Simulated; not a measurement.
# Run times of several calculations on SiO2 with Mn replacing Si

SiO2 with Mn replacing Si, neutral cell. Cell: 48 atoms, space group C2, a = 9.906 Å, b = 9.906 Å, c = 9.906 Å, α = 119.61°, β = 119.61°, γ = 90.68°.

All runs are DFT with the program on 4 threads of AMD EPYC 9R14 (Zen 4) (x86_64; 16 cores open to the job, memory cap 10.0 GiB, no GPU), a shared host.

(1) Rank the runs by wall time, shortest first.
A. single point at relaxed positions, r2SCAN, collinear spin, 500 eV, 3×3×3 k-points, smearing 0.01 eV
B. relaxation of the ions, PBE, collinear spin, 420 eV, 3×3×3 k-points, smearing 0.01 eV
C. single point, PBE, collinear spin, 420 eV, 3×3×3 k-points, smearing 0.01 eV

## Answers

(1) C (1.9 min, 3.8 GiB), A (3.9 min, 5.8 GiB), B (12 min, 4.2 GiB).
